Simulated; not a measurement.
Runs of the program on EuCd. Symmetry: Pm-3m, No. 221, cubic system. Conventional cell: a = 3.917 Å, b = 3.917 Å, c = 3.917 Å, α = 90.00°, β = 90.00°, γ = 90.00°. Around Eu (site symmetry m-3m) lie 8 Cd at 3.39 Å. Cd (site symmetry m-3m) is surrounded by 8 Eu at 3.39 Å. The cell comes from a database or a generator and needn't be the stable form of this composition.

| spin | fixed moment (μB) | pressure (GPa) | moment (μB) |
| --- | --- | --- | --- |
| collinear, ferromagnetic start | 8.8 | 1.5 | 8.80 |
| collinear, ferromagnetic start | 5.2 | (a) | 5.20 |
| collinear, ferromagnetic start | 7.0 | 0.4 | 7.00 |
| collinear, ferromagnetic start | 1.8 | (b) | 1.80 |
| collinear, program default start | 0.0 | -2.5 | 0.00 |
| collinear, ferromagnetic start | 3.5 | 1.4 | 3.50 |
| collinear, ferromagnetic start | 14.0 | (c) | 14.00 |
| collinear, ferromagnetic start | 10.5 | 4.8 | 10.50 |

Alike in all rows: task single point; level PBE; potentials or basis built-in PAW; cell as given; k mesh 6 × 6 × 6; cutoff (eV) 420; smearing fermi-dirac 0.05 eV.

**Question.** Fill in the values left out.

**Answer.** (a) 0.8; (b) -1.3; (c) 13.2.

Caveats: the total moment is fixed, so each spin has its own Fermi level; the thresholds are loose for stress.

Run times: 8 timed runs behind this (PBE single point; inputs of 2 atoms) needed 2.7 to 23 s of wall time each (median 3.7 s), on 2 threads of Arm Neoverse V2. Launch command: `dft run input.yaml --threads 2 --pin off --max-ram 5632MiB --backend cpu --events-out ev --progress --plain --runs-dir out`. The hosts were shared, and the program was a development build.
